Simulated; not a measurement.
A plane-wave DFT run (scalar-relativistic PAW potentials unless the input names others): input and command.

```yaml
crystal:
  lattice:
    - [2.498814969, 0.0, 0.0]
    - [-1.2494074845, 2.1640372425, 0.0]
    - [0.0, 0.0, 4.1608356791]
  atoms:
    - { symbol: C, position: [0.2985756543, 0.6492878272, 0.05625314] }
    - { symbol: C, position: [0.6666666667, 0.3333333333, 0.5628016598] }
    - { symbol: C, position: [0.3333333333, 0.6666666667, 0.4371983402] }
    - { symbol: C, position: [0.6666666667, 0.3333333333, 0.9371983402] }
basis:
  ecutwfc: "40 Ry/bohr"
kpoints:
  mp_grid: { grid: [12, 12, 6] }
hamiltonian:
  xc: pbesol
scf:
  occupations: { method: gaussian, width: 0.05 }
  max_iter: 60
output:
  forces: true
  eigenvalues: true
  stress: true
```

```bash
dft run input.yaml --threads 1 --pin off --max-ram 2560MiB --backend cpu --events-out ev --progress --plain --runs-dir out
```

Problem. Will this input run?

Solution. The program refuses it, because of a cutoff in the wrong unit (basis.ecutwfc: 420 → "40 Ry/bohr"). With the sound run's settings it is accepted.

Abridged log:
```
Error: YAML parse error: error: line 12 column 12: unknown unit factor `Ry/bohr`
  --> <input>:12:12
   |
10 |     - { symbol: C, position: [0.6666666667, 0.3333333333, 0.9371983402] }
11 | basis:
12 |   ecutwfc: "40 Ry/bohr"
   |            ^ unknown unit factor `Ry/bohr`
13 | kpoints:
14 |   mp_grid: { grid: [12, 12, 6] }
   |
```